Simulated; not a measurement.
CdS, DFT, PBE, all-electron LAPW, scalar-relativistic, run on 1 thread of Arm Neoverse V2 on a shared host.

The cell is COD entry 9008862, as deposited and not checked against the literature; nothing was relaxed. It differs from other determinations. The listed cell was then made from it by scaling, straining or moving an atom.

Command: `dft run input.yaml --threads 1 --pin off --max-ram 4096MiB --backend cpu --events-out ev --progress --plain --runs-dir out`

```yaml
crystal:
  lattice:
    - [4.2158942859, 0.0, 0.0]
    - [-2.107947143, 3.6510715513, 0.0]
    - [0.0, 0.0, 6.8813669385]
  atoms:
    - { symbol: Cd, position: [0.3333333333, 0.6666666667, 0.0] }
    - { symbol: Cd, position: [0.6666666667, 0.3333333333, 0.5] }
    - { symbol: S, position: [0.3333333333, 0.6666666667, 0.385] }
    - { symbol: S, position: [0.6666666667, 0.3333333333, 0.885] }
kpoints:
  mp_grid: { grid: [7, 7, 4] }
  band_path:
    path:
      - [0.0, 0.0, 0.0]
      - [0.5, 0.0, 0.0]
      - [0.3333333333, 0.3333333333, 0.0]
      - [0.0, 0.0, 0.0]
      - [0.0, 0.0, 0.5]
      - [0.5, 0.0, 0.5]
      - [0.3333333333, 0.3333333333, 0.5]
      - [0.0, 0.0, 0.5]
      - [0.5, 0.0, 0.5]
    npoints: 5
scf:
  occupations: { method: fermi_dirac, width: 0.01 }
hamiltonian:
  xc: pbe
  pseudopotentials: { kind: all_electron, lapw: { basis_error: 0.001 } }
output:
  forces: true
  stress: true
  eigenvalues: true
```

**Question.** How large is the problem that the program sets up?

**Answer.** 24 irreducible k-points, 893 plane waves at Γ, 41 bands.

**Question.** About how long does it take, and how much memory does it use?

**Answer.** 42 s of wall time for 9 SCF iterations, with a peak of 0.38 GiB. Times on shared machines scatter by tens of per cent.
